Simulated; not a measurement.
**HfS: under pressure**

This session takes HfS and sets out to put it under pressure.

Method: DFT PBEsol, scalar-relativistic, plane waves, PAW.

2 further runs of the same task are left out: 2 set aside as unsound or not needed.

**1. The system as given**

The structure is hexagonal, space group P-6m2 (No. 187). Conventional cell: a = 3.359 Å, b = 3.359 Å, c = 3.407 Å, α = 90.00°, β = 90.00°, γ = 120.00°. Hf (site symmetry -6m2) is surrounded by 6 S at 2.58 Å. S (site symmetry -6m2) has 6 Hf at 2.58 Å as nearest neighbours.

Coordinates:

```
CELL_PARAMETERS angstrom
3.35861 0.00000 0.00000
-1.67930 2.90864 0.00000
0.00000 0.00000 3.40736
ATOMIC_POSITIONS crystal
Hf 0.00000 0.00000 0.00000
S 0.66667 0.33333 0.50000
```

It goes back to an entry of the Materials Project, which need not be the stable form.

It is the result of an earlier relaxation at this level (volume 16.64 Å³/atom; gap on the mesh: none (metal)).

**2. The cell under 5 GPa**

What is minimised here is the enthalpy; the energy can go up as the cell is squeezed.

input.yaml reads:

```yaml
crystal:
  lattice:
    - [3.3586082946, 0.0, 0.0]
    - [-1.6793041473, 2.9086401044, 0.0]
    - [0.0, 0.0, 3.4073632312]
  atoms:
    - { symbol: Hf, position: [0.0, 0.0, 0.0] }
    - { symbol: S, position: [0.6666666667, 0.3333333333, 0.5] }
basis:
  ecutwfc: 420
kpoints:
  mp_grid: { grid: [12, 12, 12] }
hamiltonian:
  xc: pbesol
scf:
  occupations: { method: fermi_dirac, width: 0.15 }
output:
  forces: true
  stress: true
  eigenvalues: true
relax:
  adjacent_minimum: "off"
  f_tol: 0.001
  max_steps: 60
  cell: { stress_tol: 0.02, p_target: 5.0 }
```

On the command line:

```
$ dft run input.yaml --threads 1 --pin off --max-ram 3072MiB --backend cpu --events-out ev --progress --plain --runs-dir out
```

Output:

```text
Warning: RAYON_NUM_THREADS=1 ignored (pool sized by the plan → 1); use --threads N
Engine: dft, aarch64-unknown-linux-gnu
Pseudopotentials: kind: paw
Pseudopotential: Hf, paw, valence charge 26, recommended cutoff 420 eV (normal), Hf.paw
Pseudopotential: S, paw, valence charge 6, recommended cutoff 420 eV (normal), S.paw
Functional definition: PBEsol
  exchange = pbesol_x
  correlation = pbesol_c
Crystal: 2 atoms, lattice volume = 33.286 Å³
Basis set: ecut = 420 eV, 635 PW (Γ), exchange–correlation on 48×48×48 points (8 copies of the dense FFT grid, shifted against one another)
Bands: 20, of which v1, the nominal top of the filled ones, is band 16 counted from 1 (15 counted from 0)
Symmetry: 12 space group operations
Space group: P-6m2 (ITA 187), of the structure as read, at distance tolerance 3.2e-5 Å
k-points: 133 of 1728 (time reversal used)
Non-local potential: Hf, projectors of the file, l = 0: 3, l = 1: 2, l = 2: 2, l = 3: 3
Non-local potential: S, projectors of the file, l = 0: 2, l = 1: 2, l = 2: 2
PAW form: soft (Blöchl's): semilocal exchange-correlation on the pseudo side does not see the compensation charge
PAW frozen core: Hf, regenerated for the run's functional, and the local potential with it (the file was generated under x = pbe(κ = 0.804, μ = 0.2195149727645171), c = pbe(β = 0.06672455060314922))
PAW frozen core: S, regenerated for the run's functional, and the local potential with it (the file was generated under x = pbe(κ = 0.804, μ = 0.2195149727645171), c = pbe(β = 0.06672455060314922))
PAW one-centre angular grid: Hf, 590 points (default); XC on 64 Gauss nodes
PAW one-centre angular grid: S, 110 points (default); XC on 64 Gauss nodes
Initial density: superposition of atomic densities (neutral atoms: chi_scale 0, normalization atom), corrected by the library's trained network
Initial wavefunctions: pseudopotential atomic-orbital guess
Functional: x = pbesol(κ = 0.804, μ = 0.12345679012345678), c = pbesol(β = 0.046)
SCF iter   1: F=—  HF=-16486.231930 eV  |F-HF|=—  |Δ(HF+E_count)|=         —  Δρ=5.56e-3  dr2=1.25e-2  ethr=1.77e-3  ⟨swp⟩=5.0  Hψ=11382  notcnv=0
preconditioner: auto → none  [metal: Δε(μ)=0.038 eV  Ē_g=17.266 eV  σ=0.150 eV  W_gap=0.06  n_scr=8 (ndim 8)  ℏωp=35.3 eV  f_vac=0.000  D(μ)=0.23/eV (n_scr^D=0)  sad-step TF]
SCF iter   2: F=—  HF=-16486.229923 eV  |F-HF|=—  |Δ(HF+E_count)|=   2.01e-3  Δρ=3.53e-3  dr2=5.66e-3  ethr=3.91e-5  ⟨swp⟩=2.0  Hψ=5049  notcnv=0
SCF iter   3: F=—  HF=-16486.229150 eV  |F-HF|=—  |Δ(HF+E_count)|=   7.73e-4  Δρ=1.66e-3  dr2=1.27e-3  ethr=1.77e-5  ⟨swp⟩=2.0  Hψ=4580  notcnv=0
SCF iter   4: F=—  HF=-16486.228195 eV  |F-HF|=—  |Δ(HF+E_count)|=   9.54e-4  Δρ=3.29e-4  dr2=5.04e-5  ethr=3.97e-6  ⟨swp⟩=2.0  Hψ=4844  notcnv=0
SCF iter   5: F=—  HF=-16486.228195 eV  |F-HF|=—  |Δ(HF+E_count)|=   5.84e-7  Δρ=1.20e-4  dr2=2.18e-6  ethr=1.58e-7  ⟨swp⟩=2.1  Hψ=4289  notcnv=0
SCF iter   6: F=—  HF=-16486.228197 eV  |F-HF|=—  |Δ(HF+E_count)|=   2.49e-6  Δρ=1.46e-5  dr2=4.89e-8  ethr=3.13e-10  ⟨swp⟩=3.1  Hψ=12134  notcnv=0
SCF iter   7: F=-16486.228197 eV  HF=-16486.228197 eV  |F-HF|=3.75e-10  |Δ(HF+E_count)|=   3.02e-8  Δρ=2.66e-6  dr2=1.80e-9  ethr=1.53e-10  ⟨swp⟩=4.1  Hψ=9529  notcnv=0
SCF 1 converged in 7 iterations: F = -16486.228197 eV  dr2 = 1.80e-9
relax step   1: F+E_penalty+E_count = -16486.22819730 eV  Δ(F+E_penalty+E_count) = +0.000e0 eV  max|allowed force component| = 4.626e-17 eV/Å  Δτ_max = 0.0000 Å  P = +0.000 GPa  Ω = 33.286 Å³  (7 SCF iters, dr2 threshold 1.00e-7 eV, accepted)
Crystal: 2 atoms, lattice volume = 31.504 Å³
Initial density: handed on by an earlier stage of this run
Initial wavefunctions: those handed on with the density
iter 1 solved again at ethr=2.21e-5 eV; its pass at ethr=3.10e-3 eV (dr2=7.08e-3 eV) is discarded
SCF iter   1: F=—  HF=-16486.175214 eV  |F-HF|=—  |Δ(HF+E_count)|=         —  Δρ=3.54e-3  dr2=7.00e-3  ethr=2.21e-5  ⟨swp⟩=1.4  Hψ=14996  notcnv=0
preconditioner: auto → none  [metal: Δε(μ)=0.038 eV  Ē_g=17.434 eV  σ=0.150 eV  W_gap=0.06  n_scr=8 (ndim 8)  ℏωp=36.2 eV  f_vac=0.000  D(μ)=0.22/eV (n_scr^D=0)]
SCF iter   2: F=—  HF=-16486.172778 eV  |F-HF|=—  |Δ(HF+E_count)|=   2.44e-3  Δρ=1.39e-3  dr2=5.46e-4  ethr=2.19e-5  ⟨swp⟩=2.0  Hψ=4250  notcnv=0
SCF iter   3: F=—  HF=-16486.172642 eV  |F-HF|=—  |Δ(HF+E_count)|=   1.36e-4  Δρ=4.97e-4  dr2=8.47e-5  ethr=1.71e-6  ⟨swp⟩=2.0  Hψ=4794  notcnv=0
SCF iter   4: F=—  HF=-16486.172645 eV  |F-HF|=—  |Δ(HF+E_count)|=   3.37e-6  Δρ=1.66e-4  dr2=3.87e-6  ethr=2.65e-7  ⟨swp⟩=2.0  Hψ=4183  notcnv=0
SCF iter   5: F=—  HF=-16486.172646 eV  |F-HF|=—  |Δ(HF+E_count)|=   1.50e-6  Δρ=8.12e-5  dr2=9.20e-7  ethr=1.21e-8  ⟨swp⟩=2.0  Hψ=4794  notcnv=0
SCF iter   6: F=-16486.172647 eV  HF=-16486.172647 eV  |F-HF|=1.54e-8  |Δ(HF+E_count)|=   2.17e-7  Δρ=1.61e-5  dr2=2.96e-8  ethr=6.25e-10  ⟨swp⟩=3.6  Hψ=11538  notcnv=0
SCF 2 converged in 6 iterations: F = -16486.172647 eV  dr2 = 2.96e-8
relax step   2: F+E_penalty+E_count = -16486.17264662 eV  Δ(F+E_penalty+E_count) = +5.555e-2 eV  max|allowed force component| = 1.850e-17 eV/Å  Δτ_max = 0.0000 Å  P = +9.774 GPa  Ω = 31.504 Å³  energy of the carried Pulay correction = +4.280e-4 eV  (6 SCF iters, dr2 threshold 2.00e-7 eV, rejected (line search))
Crystal: 2 atoms, lattice volume = 32.383 Å³
iter 1 solved again at ethr=7.97e-6 eV; its pass at ethr=3.10e-3 eV (dr2=2.55e-3 eV) is discarded
SCF iter   1: F=—  HF=-16486.216292 eV  |F-HF|=—  |Δ(HF+E_count)|=         —  Δρ=2.14e-3  dr2=2.55e-3  ethr=7.97e-6  ⟨swp⟩=1.1  Hψ=14528  notcnv=0
preconditioner: auto → none  [metal: Δε(μ)=0.075 eV  Ē_g=17.382 eV  σ=0.150 eV  W_gap=0.12  n_scr=8 (ndim 8)  ℏωp=35.7 eV  f_vac=0.000  D(μ)=0.23/eV (n_scr^D=0)]
SCF iter   2: F=—  HF=-16486.215370 eV  |F-HF|=—  |Δ(HF+E_count)|=   9.22e-4  Δρ=7.91e-4  dr2=1.65e-4  ethr=7.95e-6  ⟨swp⟩=2.0  Hψ=4247  notcnv=0
SCF iter   3: F=—  HF=-16486.215329 eV  |F-HF|=—  |Δ(HF+E_count)|=   4.16e-5  Δρ=3.03e-4  dr2=2.93e-5  ethr=5.16e-7  ⟨swp⟩=2.0  Hψ=4799  notcnv=0
SCF iter   4: F=—  HF=-16486.215334 eV  |F-HF|=—  |Δ(HF+E_count)|=   4.91e-6  Δρ=1.12e-4  dr2=1.61e-6  ethr=9.14e-8  ⟨swp⟩=2.0  Hψ=4198  notcnv=0
SCF iter   5: F=—  HF=-16486.215336 eV  |F-HF|=—  |Δ(HF+E_count)|=   2.12e-6  Δρ=4.34e-5  dr2=2.88e-7  ethr=5.02e-9  ⟨swp⟩=2.0  Hψ=4796  notcnv=0
SCF iter   6: F=—  HF=-16486.215336 eV  |F-HF|=—  |Δ(HF+E_count)|=   5.27e-8  Δρ=8.57e-6  dr2=9.04e-9  ethr=9.00e-10  ⟨swp⟩=2.0  Hψ=4660  notcnv=0
SCF iter   7: F=—  HF=-16486.215336 eV  |F-HF|=—  |Δ(HF+E_count)|=   4.38e-9  Δρ=7.54e-7  dr2=6.50e-11  ethr=2.82e-11  ⟨swp⟩=2.0  Hψ=4054  notcnv=0
SCF iter   8: F=-16486.215336 eV  HF=-16486.215336 eV  |F-HF|=7.28e-12  |Δ(HF+E_count)|=  3.64e-11  Δρ=4.98e-8  dr2=2.47e-13  ethr=1.00e-12  ⟨swp⟩=4.5  Hψ=12675  notcnv=0
SCF 3 converged in 8 iterations: F = -16486.215336 eV  dr2 = 2.47e-13
relax step   3: F+E_penalty+E_count = -16486.21533573 eV  Δ(F+E_penalty+E_count) = +1.286e-2 eV  max|allowed force component| = 5.551e-17 eV/Å  Δτ_max = 0.0000 Å  P = +4.739 GPa  Ω = 32.383 Å³  energy of the carried Pulay correction = +2.145e-4 eV  (8 SCF iters, accepted)
Crystal: 2 atoms, lattice volume = 32.337 Å³
iter 1 solved again at ethr=1.40e-8 eV; its pass at ethr=3.10e-3 eV (dr2=4.47e-6 eV) is discarded
SCF iter   1: F=—  HF=-16486.213932 eV  |F-HF|=—  |Δ(HF+E_count)|=         —  Δρ=8.90e-5  dr2=3.63e-6  ethr=1.40e-8  ⟨swp⟩=2.0  Hψ=14129  notcnv=0
preconditioner: auto → none  [metal: Δε(μ)=0.011 eV  Ē_g=17.380 eV  σ=0.150 eV  W_gap=0.02  n_scr=8 (ndim 8)  ℏωp=35.8 eV  f_vac=0.000  D(μ)=0.23/eV (n_scr^D=0)]
SCF iter   2: F=—  HF=-16486.213940 eV  |F-HF|=—  |Δ(HF+E_count)|=   7.54e-6  Δρ=3.58e-5  dr2=3.77e-7  ethr=1.14e-8  ⟨swp⟩=2.0  Hψ=4155  notcnv=0
SCF iter   3: F=-16486.213940 eV  HF=-16486.213940 eV  |F-HF|=6.13e-8  |Δ(HF+E_count)|=   1.10e-7  Δρ=1.26e-5  dr2=7.68e-8  ethr=6.25e-10  ⟨swp⟩=5.1  Hψ=11635  notcnv=0
SCF 4 converged in 3 iterations: F = -16486.213940 eV  dr2 = 7.68e-8
relax step   4: F+E_penalty+E_count = -16486.21393981 eV  Δ(F+E_penalty+E_count) = +1.396e-3 eV  max|allowed force component| = 1.249e-16 eV/Å  Δτ_max = 0.0000 Å  P = +5.010 GPa  Ω = 32.337 Å³  energy of the carried Pulay correction = +2.257e-4 eV  (3 SCF iters, dr2 threshold 2.00e-7 eV, accepted)
Initial wavefunctions: pseudopotential atomic-orbital guess (no wavefunctions were taken with the density)
iter 1 solved again at ethr=1.41e-8 eV; its pass at ethr=3.10e-3 eV (dr2=4.53e-6 eV) is discarded
SCF iter   1: F=—  HF=-16486.213705 eV  |F-HF|=—  |Δ(HF+E_count)|=         —  Δρ=3.45e-5  dr2=1.13e-7  ethr=1.41e-8  ⟨swp⟩=3.4  Hψ=19993  notcnv=0
SCF iter   2: F=—  HF=-16486.213715 eV  |F-HF|=—  |Δ(HF+E_count)|=   9.72e-6  Δρ=2.62e-5  dr2=1.32e-7  ethr=3.53e-10  ⟨swp⟩=3.0  Hψ=5534  notcnv=0
SCF iter   3: F=—  HF=-16486.213715 eV  |F-HF|=—  |Δ(HF+E_count)|=   5.80e-8  Δρ=1.23e-5  dr2=1.12e-8  ethr=3.53e-10  ⟨swp⟩=2.0  Hψ=4796  notcnv=0
SCF iter   4: F=—  HF=-16486.213715 eV  |F-HF|=—  |Δ(HF+E_count)|=   6.28e-9  Δρ=4.20e-6  dr2=1.43e-9  ethr=3.50e-11  ⟨swp⟩=2.0  Hψ=4202  notcnv=0
SCF iter   5: F=—  HF=-16486.213715 eV  |F-HF|=—  |Δ(HF+E_count)|=   1.04e-9  Δρ=1.03e-6  dr2=6.89e-11  ethr=4.47e-12  ⟨swp⟩=2.1  Hψ=4570  notcnv=0
SCF iter   6: F=-16486.213715 eV  HF=-16486.213715 eV  |F-HF|=7.28e-12  |Δ(HF+E_count)|=  9.09e-11  Δρ=9.68e-8  dr2=6.43e-13  ethr=1.00e-12  ⟨swp⟩=4.7  Hψ=13063  notcnv=0
SCF 5 converged in 6 iterations: F = -16486.213715 eV  dr2 = 6.43e-13
relax step   5: F+E_penalty+E_count = -16486.21371482 eV  Δ(F+E_penalty+E_count) = +2.250e-4 eV  max|allowed force component| = 1.064e-16 eV/Å  Δτ_max = 0.0000 Å  P = +5.010 GPa  Ω = 32.337 Å³  stress off target by 1.49e-2 GPa  SCF on the basis re-selected at this cell (its energy is not comparable with the rows above)  (6 SCF iters)
basis re-selected at this cell: Δ(F+E_penalty+E_count) = +2.250e-4 eV, ΔP = +0.000 GPa vs the last step (what re-selecting the basis moved, of the pressure what is left beyond the Pulay correction that the steps carried, after the strain that the cell walked since its last selection, with what the two solves' SCF thresholds leave and, on support functions, any second-order correction that the steps lacked; it is no measure of the basis error at this ecutwfc). This SCF's stress stands 1.49e-2 GPa from its target on what of the cell is left free (relax.cell.stress_tol is 2.00e-2 GPa) and its largest allowed force component is 1.06e-16 eV/Å (relax.f_tol is 1.00e-3 eV/Å): within both
SCF converged after 6 iterations
Free energy (F): -16486.213715 eV
Harris-Foulkes:  -16486.213715 eV  (|F-HF|=7.28e-12)
Internal energy: -16486.194061 eV  (E = F + TS)
E sigma→0 (E₀):  -16486.203888 eV
Entropy (-TS):   -0.019653 eV (-9.827 meV/atom)
Fermi energy:    19.480052 eV
--- Per-component energies (eV) ---
  E_band       = 73.342547
  E_kinetic    = 537.795010
  E_local      = -5539.894162  (includes V_loc(G=0)·N_el)
  E_nonlocal   = -1210.484078
  E_hartree    = 2614.092512
  E_xc         = -397.002382
  E_vxc        = -357.763044  (∫ρ·V_xc dr)
  E_paw        = -7391.268591  (= ΣΔE_a)
  E_vpaw       = 1415.503834  (= ΣTr[D̂ρ^β])
  E_aug_tail   = 0.000000  (compensation charges beyond the density's cutoff)
  E_ewald      = -5100.745411
  E_core_change = 1.313041  (= ΣΔE_core)
  E_smearing   = -0.019653  (= −TS)
  E_closure    = 0.000000  (closes the sum)
  Σ components = -16486.213715   (vs F -16486.213715, Δ=0.00e0)
--- Forces (eV/Å), atoms counted from 1 ---
  atom   1  Hf     0.00000000     0.00000000    -0.00000000
  atom   2  S      0.00000000     0.00000000    -0.00000000
  max |Σ_I F_I| component: 4.53e-16 eV/Å
--- Stress (GPa, compression-positive) ---
        5.014869      -0.000000      -0.000000
       -0.000000       5.014869      -0.000000
        0.000000      -0.000000       5.000733
  P = ⅓ Tr σ = 5.0102 GPa (50.102 kbar)
--- Band table (eV; the first three rows and the last of 133) ---
  k-point 0: bands = ["-42.8330", "-11.6326", "-11.3441", "-11.3441", "2.9511", "7.1906", "7.1946", "7.1946", "7.1962", "7.1962", "7.2309", "7.2846", "15.5029", "15.5029", "15.7574", "16.1910", "21.4987", "22.2358", "22.2358", "22.6876"]
  k-point 1: bands = ["-42.8324", "-11.6566", "-11.3422", "-11.3422", "3.0463", "7.1885", "7.1929", "7.1929", "7.1982", "7.1982", "7.2308", "7.2846", "14.8051", "15.5408", "15.5408", "17.0581", "21.4206", "21.4206", "21.7037", "23.4226"]
  k-point 2: bands = ["-42.8305", "-11.7217", "-11.3370", "-11.3370", "3.3177", "7.1834", "7.1891", "7.1891", "7.2030", "7.2030", "7.2301", "7.2847", "13.6183", "15.6440", "15.6440", "18.0792", "20.5569", "20.5569", "22.2224", "23.7614"]
  k-point 132: bands = ["-42.7971", "-11.8288", "-11.6466", "-11.6008", "4.9260", "7.1995", "7.2016", "7.2070", "7.2075", "7.2324", "7.2667", "7.2996", "11.9564", "12.8697", "14.4008", "19.2081", "22.2076", "23.7903", "23.9869", "25.6115"]
--- Relaxed structure (4 steps of the walk, 3 accepted, 1 SCFs on fresh bases) ---
  F+E_penalty+E_count = -16486.21371482 eV   max|allowed force component| = 1.064e-16 eV/Å   (the final SCF, on the basis selected at the relaxed cell)
  cell:  # Å, volume = 32.3369 Å³
    - [3.321395250349666, 4.2897893714142054e-33, 5.3622367142677584e-34]
    - [-1.660697625174833, 2.8764126628117865, -9.534470445470828e-19]
    - [5.440077143508875e-34, -1.116927597032111e-18, 3.3847541387087703]
  atoms:
    - { symbol: Hf, position: [-3.700743415524894e-17, -2.6485641058799443e-34, -4.5041438798794613e-35] }
    - { symbol: S, position: [0.6666666666666666, 0.3333333333333333, 0.5] }
```

Wall time 49 s (1 thread of Arm Neoverse V1, shared host); peak memory 0.4 GiB.

The steps of the relaxation:

| step | E - E(step 1) (eV/cell) | largest force component (eV/Å) | pressure (GPa) | volume (Å³) |
| --- | --- | --- | --- | --- |
| 1 | 0.0000 | 0.0000 | 0.00 | 33.29 |
| 2 | 0.0556 | 0.0000 | 9.77 | 31.50 |
| 3 | 0.0129 | 0.0000 | 4.74 | 32.38 |
| 4 | 0.0143 | 0.0000 | 5.01 | 32.34 |
| 5 | 0.0145 | 0.0000 | 5.01 | 32.34 |

Step 1 is the start. Step 5 repeats the geometry before it on a plane-wave basis chosen anew for that cell, so its energy need not be comparable with the rows above. Step 2 was tried and not accepted.

«Before» is this run's own start.

|  | before | after | change |
| --- | --- | --- | --- |
| a (Å) | 3.359 | 3.321 | -1.1 % |
| b (Å) | 3.359 | 3.321 | -1.1 % |
| c (Å) | 3.407 | 3.385 | -0.7 % |
| volume (Å³/atom) | 16.64 | 16.17 | -2.9 % |
| shortest distance (Å) | 2.581 | 2.558 | -0.9 % |
| space group (0.01 Å) | P-6m2 | P-6m2 | same |

Forces and stress were held to the start's 12 operations: a distortion of lower symmetry was not tested.

**3. Phonons at Γ at 5 GPa**

input.yaml reads:

```yaml
crystal:
  lattice:
    - [3.3213952503, 0.0, 0.0]
    - [-1.6606976252, 2.8764126628, 0.0]
    - [0.0, 0.0, 3.3847541387]
  atoms:
    - { symbol: Hf, position: [0.0, 0.0, 0.0] }
    - { symbol: S, position: [0.6666666667, 0.3333333333, 0.5] }
basis:
  ecutwfc: 420
kpoints:
  mp_grid: { grid: [12, 12, 12] }
hamiltonian:
  xc: pbesol
scf:
  occupations: { method: fermi_dirac, width: 0.15 }
output:
  eigenvalues: true
phonons:
  method: dfpt
  eigenvectors: true
```

On the command line:

```
$ dft run input.yaml --threads 1 --pin off --max-ram 3072MiB --backend cpu --events-out ev --progress --plain --runs-dir out
```

Output, shortened:

```text
Warning: RAYON_NUM_THREADS=1 ignored (pool sized by the plan → 1); use --threads N
zone centre: on kpoints.mp_grid the ground state, and the responses unless they are solved on pairs of k-points, stand on 301 of the mesh's 1728 k-points, reduced under 4 symmetry operations, with k and −k counted as one. Each operation leaves every solved displacement unchanged or reverses it
[...]
[... 1 set-up line as earlier in the session ...]
[...]
--- Phonons (Γ-DFPT): 4 representative perturbations + reference, on 301 of 1728 k-points (Σ response iterations 12) ---
  k mesh reduced under 4 symmetry operations, with k and −k counted as one. Each operation leaves every solved displacement unchanged or reverses it
  ASR residual: 1.590e-4 → 0.000e0 eV/Å²; symmetrization residual: 1.317e-6 eV/Å²
  ASR residual per site (eV/Å²): 1.59e-4 4.14e-5
  Γ frequencies (cm⁻¹): 0.00 0.00 0.00 332.07 335.25 335.25
  non-analytic LO–TO correction: not included (Born effective charges unavailable; polar crystals: no LO–TO splitting at Γ)
```

Wall time 97 s (1 thread of Arm Neoverse V1, shared host); peak memory 0.86 GiB.

Optical levels at the zone centre, without the three acoustic modes (i: imaginary):

| cm⁻¹ | meV | modes |
| --- | --- | --- |
| 332 | 41.2 | 1 |
| 335 | 41.6 | 2 |

(Part 1 of 4 ends here.)
